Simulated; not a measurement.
A run of the program:

input.yaml

```yaml
crystal:
  lattice:
    - [-2.1158131556, 2.1158131556, 7.4732050028]
    - [2.1158131556, -2.1158131556, 7.4732050028]
    - [2.1158131556, 2.1158131556, -7.4732050028]
  atoms:
    - { symbol: Pt, position: [0.91603045, 0.91603045, 0.0] }
    - { symbol: Pt, position: [0.66603045, 0.16603045, 0.5] }
    - { symbol: Eu, position: [0.24953758, 0.74953758, 0.5], spin: 7.0 }
    - { symbol: Eu, position: [0.49953758, 0.49953758, 0.0], spin: 7.0 }
    - { symbol: As, position: [0.83150603, 0.33150603, 0.5] }
    - { symbol: As, position: [0.08150603, 0.08150603, 0.0] }
hamiltonian:
  xc: pbesol
  pseudopotentials: { kind: paw }
magnetization:
  spin_polarized: true
kpoints:
  mp_grid: { grid: [9, 9, 9] }
  band_path:
    path:
      - [[0.0, 0.0, 0.0], [-0.5, 0.5, 0.0], [-0.5, 0.5, -0.0400784428], [-0.2700392214, 0.2700392214, -0.2700392214], [0.0, 0.0, 0.0], [0.5, 0.5, -0.5], [0.2700392214, 0.7299607786, -0.7299607786], [0.0, 0.5, -0.5], [-0.25, 0.75, -0.25], [0.0400784428, 0.9599215572, -0.5], [0.5, 0.5, -0.5]]
      - [[-0.5, 0.5, 0.0], [-0.25, 0.75, -0.25]]
    npoints: 14
scf:
  occupations: { method: fermi_dirac, width: 0.05 }
  n_extra_bands: 15
output:
  forces: true
  stress: true
  eigenvalues: true
  fatbands: true
  write_density: true
  write_potential: true
  elf: true
  volumetric_format: npy
```

Potentials or basis: built-in PAW.

Command:

```console
$ dft run input.yaml --threads 2 --pin off --max-ram 5632MiB --backend cpu --events-out ev --progress --plain --runs-dir out
```

Hardware: 2 threads of Arm Neoverse V1, on a shared host.

Task: Estimate the wall time of this run.

Result: Run time: 6.6 min on 2 threads of Arm Neoverse V1, with other jobs on the host, peak memory 1.4 GiB. Counts: scf iterations 14, plane waves 2585, k points 75, bands 65.
